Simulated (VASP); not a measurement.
# InAs in VASP: further runs, part 2 of 2

VASP 6.6.1.

**4. Single point, RPBE+D3(BJ)**

This run uses another cell than the first one, of 25.72 Å³/atom, 0.936 times its volume.

INCAR

```
SYSTEM = InAs
PREC     = Accurate       ! precision mode
ENCUT    = 520            ! plane-wave cutoff, eV
EDIFF    = 1E-6           ! SCF threshold, eV
ISMEAR   = -1             ! smearing method
SIGMA    = 0.05           ! smearing width, eV
LREAL    = .False.        ! projectors in reciprocal space
LASPH    = .True.         ! aspherical terms in the spheres
NELM     = 100            ! most SCF steps
ALGO     = Normal         ! electronic algorithm
ISIF     = 2              ! what is computed and relaxed
LWAVE    = .False.        ! write WAVECAR
LCHARG   = .False.        ! write CHGCAR
GGA      = RP             ! functional
IVDW     = 12             ! dispersion correction
NBANDS   = 16             ! bands
```

KPOINTS

```
Automatic mesh
0
Gamma
  8 8 8
  0 0 0
```

POSCAR

```
InAs
1.0
    0.0000000000      2.9519907517      2.9519907517
    2.9519907517      0.0000000000      2.9519907517
    2.9519907517      2.9519907517      0.0000000000
In As
1 1
Direct
    0.0000000000      0.0000000000      0.0000000000
    0.7500000000      0.7500000000      0.7500000000
```

The run is started by

```bash
cat potpaw_PBE.64/In_d/POTCAR potpaw_PBE.64/As/POTCAR > POTCAR
mpirun -np 1 vasp_std > vasp.out
```

Wall time 13 s (1 thread of Intel Xeon Platinum 8488C (Sapphire Rapids), shared host); peak memory 0.19 GiB.

Results (log left out):

| Item | Value |
| --- | --- |
| Free energy | -10.0209 eV |
| Pressure | 0.1 GPa |
| Band gap on the k mesh | 0.30 eV, direct |
| Dispersion energy per atom | -1.634 eV |

Levels at points of the mesh, in eV from the valence-band top:
```csv
k point,band 5,band 6,band 7,band 8,band 9,band 10,band 11,band 12,band 13,band 14
"(0.00, 0.00, 0.00)",-14.43,-12.31,0.00,0.00,0.00,0.30,3.97,3.97,3.97,7.96
"(0.50, 0.00, 0.00)",-14.42,-10.61,-6.11,-1.09,-1.09,1.21,4.75,4.75,7.07,9.58
"(0.50, 0.50, 0.00)",-14.40,-9.99,-6.12,-2.56,-2.56,1.52,2.14,9.80,9.85,9.85
```

Caveat: the PAW data sets were made with another functional, which shifts forces and pressure a little; spin-orbit coupling is left out, which moves the levels of the heavy elements.

**5. Single point, PBE**

INCAR

```
SYSTEM = InAs
PREC     = Accurate       ! precision mode
ENCUT    = 520            ! plane-wave cutoff, eV
EDIFF    = 1E-6           ! SCF threshold, eV
ISMEAR   = 0              ! smearing method
SIGMA    = 0.028999999999999998 ! smearing width, eV
LREAL    = .False.        ! projectors in reciprocal space
LASPH    = .True.         ! aspherical terms in the spheres
NELM     = 100            ! most SCF steps
ALGO     = Normal         ! electronic algorithm
ISIF     = 2              ! what is computed and relaxed
LWAVE    = .False.        ! write WAVECAR
LCHARG   = .False.        ! write CHGCAR
GGA      = PE             ! functional
NBANDS   = 16             ! bands
```

KPOINTS is that of step 4.

POSCAR

```
InAs
1.0
    0.0000000000      3.0180000000      3.0180000000
    3.0180000000      0.0000000000      3.0180000000
    3.0180000000      3.0180000000      0.0000000000
In As
1 1
Direct
    0.0000000000      0.0000000000      0.0000000000
    0.7500000000      0.7500000000      0.7500000000
```

Potentials or basis: VASP PAW PBE potentials, release 64 (In_d, As).

The run is started by

```bash
cat potpaw_PBE.64/In_d/POTCAR potpaw_PBE.64/As/POTCAR > POTCAR
mpirun -np 1 vasp_std > vasp.out
```

OUTCAR:

```text
SYSTEM = InAs
   PREC = Accurate
   ENCUT = 520
   EDIFF = 1E-6
   ISMEAR = 0
   LREAL = .False.
   LASPH = .True.
   NELM = 100
   ISIF = 2
   GGA = PE

 ion  position               nearest neighbor table
   1  0.000  0.000  0.000-   2 2.61   2 2.61   2 2.61   2 2.61
   2  0.750  0.750  0.750-   1 2.61   1 2.61   1 2.61   1 2.61

  LATTYP: Found a face centered cubic cell.
 ALAT       =     6.0360000000

  Lattice vectors:

 A1 = (   0.0000000000,   3.0180000000,   3.0180000000)
 A2 = (   3.0180000000,   0.0000000000,   3.0180000000)
 A3 = (   3.0180000000,   3.0180000000,   0.0000000000)
[... 624 lines left out ...]
      4      -9.7169      2.00000
      5      -9.7041      2.00000
      6      -5.5769      2.00000
[... 8 lines left out ...]
     15      14.9909      0.00000
     16      15.7163      0.00000

 [... further k-points ...]
[... 5 lines left out ...]
  --------------------------------------------------------------------------------------
  -------------------------------------------------------------------------------------
  Total        1.4948260      1.4948260      1.4948260      0.0000000      0.0000000     -0.0000000
  in kB       43.5625731     43.5625731     43.5625731      0.0000000      0.0000000     -0.0000000
  external PRESSURE =      43.5625731 kB  Pullay stress =       0.0000000 kB

 VOLUME and BASIS-vectors are now :
 -----------------------------------------------------------------------------
  energy-cutoff  :      520.00
  volume of cell :       54.98
      direct lattice vectors                 reciprocal lattice vectors
     0.000000000  3.018000000  3.018000000    -0.165672631  0.165672631  0.165672631
     3.018000000  0.000000000  3.018000000     0.165672631 -0.165672631  0.165672631
     3.018000000  3.018000000  0.000000000     0.165672631  0.165672631 -0.165672631

 POSITION                                       TOTAL-FORCE (eV/Angst)
 -----------------------------------------------------------------------------------
      0.00000      0.00000      0.00000         0.000000      0.000000      0.000000
      4.52700      4.52700      4.52700        -0.000000     -0.000000     -0.000000
 -----------------------------------------------------------------------------------
    total drift:                                0.000000      0.000000      0.000000

  FREE ENERGIE OF THE ION-ELECTRON SYSTEM (eV)
  ---------------------------------------------------
  free  energy   TOTEN  =        -7.6613000807 eV

  energy  without entropy=       -7.6612127055  energy(sigma->0) =       -7.66125639
```

OSZICAR:

```text
N       E                     dE             d eps       ncg     rms          rms(c)
DAV:   1     0.114139924335E+03    0.11414E+03   -0.83030E+03   928   0.122E+03
DAV:   2     0.304387469432E-01   -0.11411E+03   -0.10920E+03  1032   0.300E+02
DAV:   3    -0.772744229309E+01   -0.77579E+01   -0.77227E+01  1160   0.763E+01
DAV:   4    -0.793152506905E+01   -0.20408E+00   -0.20403E+00  1200   0.134E+01
DAV:   5    -0.794012902166E+01   -0.86040E-02   -0.86038E-02  1344   0.238E+00    0.461E+00
DAV:   6    -0.768512031899E+01    0.25501E+00   -0.38059E-01  1440   0.104E+01    0.257E+00
DAV:   7    -0.765943530773E+01    0.25685E-01   -0.11792E-01  1320   0.305E+00    0.731E-01
DAV:   8    -0.766048022022E+01   -0.10449E-02   -0.13588E-02  1120   0.132E+00    0.206E-01
DAV:   9    -0.766108261969E+01   -0.60240E-03   -0.99445E-04  1184   0.261E-01    0.123E-01
DAV:  10    -0.766125296144E+01   -0.17034E-03   -0.20721E-04  1112   0.209E-01    0.653E-02
DAV:  11    -0.766129959761E+01   -0.46636E-04   -0.11476E-04  1080   0.125E-01    0.420E-02
DAV:  12    -0.766130008067E+01   -0.48306E-06   -0.67251E-06  1064   0.308E-02
   1 F= -.76613001E+01 E0= -.76612564E+01  d E =-.873751E-04
```

Wall time 13 s (1 thread of Intel Xeon Platinum 8488C (Sapphire Rapids), shared host); peak memory 0.18 GiB.

Results:

* Free energy: -7.6613 eV
* Pressure: 4.4 GPa
* Band gap on the k mesh: zero (filled and empty bands touch)

Levels at points of the mesh, in eV from the Fermi level:
```csv
k point,band 6,band 7,band 8,band 9,band 10,band 11,band 12,band 13
"(0.00, 0.00, 0.00)",-11.91,-0.18,-0.01,-0.01,-0.01,3.90,3.90,3.90
"(0.50, 0.00, 0.00)",-10.42,-5.80,-1.01,-1.01,0.96,4.67,4.67,6.85
"(0.50, 0.50, 0.00)",-9.87,-5.87,-2.35,-2.35,1.53,2.05,9.21,9.30
```

Caveat: spin-orbit coupling is left out, which moves the levels of the heavy elements.

**6. The runs side by side**

| level | cell | smearing | gap on the mesh (eV) | pressure (GPa) |
| --- | --- | --- | --- | --- |
| PBE | a = 4.268 Å, angles 60.0°, 2 atoms | fermi-dirac 0.05 eV | - | 4.4 |
| RPBE+D3(BJ) | a = 4.175 Å, angles 60.0°, 2 atoms | fermi-dirac 0.05 eV | 0.30 | 0.1 |
| PBE | a = 4.268 Å, angles 60.0°, 2 atoms | gaussian 0.029 eV | none | 4.4 |

Alike in all rows: task single point; potentials or basis VASP PAW PBE potentials, release 64 (In_d, As); no spin polarisation; k mesh 8 × 8 × 8; cutoff (eV) 520.

Caveats: spin-orbit coupling is left out, which moves the levels of the heavy elements; the PAW data sets were made with another functional, which shifts forces and pressure a little (some runs).

Total energies depend on the potentials used, so only differences within one code and one set of settings carry meaning.

**7. Against experiment**

Step 4. A measured gap of InAs is 0.418 eV (direct; 4.2 K; a printed reference work, data compilation); the calculated 0.30 eV misses it by -0.12 eV. Spin-orbit coupling on As, In is left out. The value is that of RPBE+D3(BJ), without temperature or zero-point motion. Semilocal functionals fall short of measured gaps as a rule.
